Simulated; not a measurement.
# Spin-resolved density of states of GdCoC2 (Amm2)

Geometry: a structure from the Materials Project; nothing is relaxed.

Functional, mesh and filling: PBEsol, 8×8×8 k mesh, Fermi–Dirac smearing of 0.05 eV. LAPW is all-electron LAPW. Site moments are integrated in spheres about the atoms. DFT+U (Dudarev's form): U = 3.0 eV on Gd f.

The run was typed so:

```yaml
crystal:
  lattice:
    - [3.64299258, 0.0, 0.0]
    - [0.0, 2.241891455, 3.00195004]
    - [0.0, -2.241891455, 3.00195004]
  atoms:
    - { symbol: Gd, position: [0.0, 0.00388472, 0.00388472], spin: -7.0 }
    - { symbol: Co, position: [0.5, 0.38828412, 0.38828412] }
    - { symbol: C, position: [0.5, 0.84968538, 0.54313322] }
    - { symbol: C, position: [0.5, 0.54313322, 0.84968538] }
magnetization:
  spin_polarized: true
kpoints:
  mp_grid: { grid: [8, 8, 8] }
scf:
  occupations: { method: fermi_dirac, width: 0.05 }
hamiltonian:
  xc: pbesol
  pseudopotentials: { kind: all_electron, lapw: { basis_error: 0.001 } }
  hubbard: { sites: [{ species: Gd, l: f, u_eff: 3 }] }
output:
  forces: true
  stress: true
  eigenvalues: true
  hubbard: { sites: [{ species: Gd, l: f }, { species: Co, l: d }] }
  populations: true
  dos: { projected: true, de: 0.1, e_range: [-10, 8] }
```

Command: `dft run input.yaml --threads 2 --pin off --max-ram 6144MiB --backend cpu --events-out ev --progress --plain --runs-dir out`

Q: Give the density of states by spin, smoothed by a Gaussian of 0.15 eV.

A: 
| E − E_F (eV) | majority (states/eV/cell) | minority (states/eV/cell) |
| --- | --- | --- |
| -7.00 | 0.21 | 0.11 |
| -6.70 | 0.44 | 0.28 |
| -6.40 | 0.97 | 0.42 |
| -6.10 | 6.60 | 0.64 |
| -5.80 | 14.93 | 0.72 |
| -5.50 | 3.21 | 1.21 |
| -5.20 | 1.76 | 1.46 |
| -4.90 | 1.24 | 1.37 |
| -4.60 | 1.80 | 1.81 |
| -4.30 | 1.42 | 1.45 |
| -4.00 | 0.65 | 0.49 |
| -3.70 | 0.13 | 0.06 |
| -3.40 | 0.01 | 0.00 |
| -3.10 | 0.09 | 0.10 |
| -2.80 | 0.94 | 0.81 |
| -2.50 | 2.08 | 1.84 |
| -2.20 | 2.06 | 2.22 |
| -1.90 | 2.12 | 2.35 |
| -1.60 | 1.84 | 1.84 |
| -1.30 | 1.56 | 1.75 |
| -1.00 | 2.09 | 2.08 |
| -0.70 | 1.42 | 1.58 |
| -0.40 | 1.71 | 1.50 |
| -0.10 | 0.90 | 0.67 |
| 0.20 | 0.73 | 0.57 |
| 0.50 | 0.73 | 0.65 |
| 0.80 | 0.83 | 0.70 |
| 1.10 | 0.57 | 0.79 |
| 1.40 | 0.32 | 0.74 |
| 1.70 | 0.62 | 1.59 |
| 2.00 | 1.19 | 4.17 |
| 2.30 | 1.18 | 11.99 |
| 2.60 | 1.19 | 5.79 |
| 2.90 | 1.01 | 1.86 |
| 3.20 | 0.65 | 1.65 |
| 3.50 | 0.70 | 1.10 |
| 3.80 | 0.92 | 0.72 |
| 4.10 | 1.13 | 0.71 |
| 4.40 | 1.02 | 0.72 |
Site moments (μB): Gd1 -6.86, Co2 0.07, C3 0.01, C4 0.01. Cell moment -7.01 μB.

Löwdin populations of d and f shells (filled inner shells left out):

```tsv
shell	up	down
Gd1 5d	0.97	1.15
Gd1 4f	0.07	6.99
Co2 3d	3.94	3.87
```

Further occupied bands lie below the window, the nearest with its top at -7.0 eV.

Spin–orbit coupling is left out although heavy atoms are present. With open f shells a run can end in a state that isn't the lowest. None of this fixes the real material's magnetic order: only patterns that fit the cell were computed, without spin fluctuations and on one mesh and smearing, with a functional that can overstate moments.

Time and hardware: a run of the calculation behind this (4 atoms in its input) took 19 min of wall time on 2 threads of Arm Neoverse N1, with a peak memory of 1.8 GiB. The host was shared with other jobs. The program was a development build.
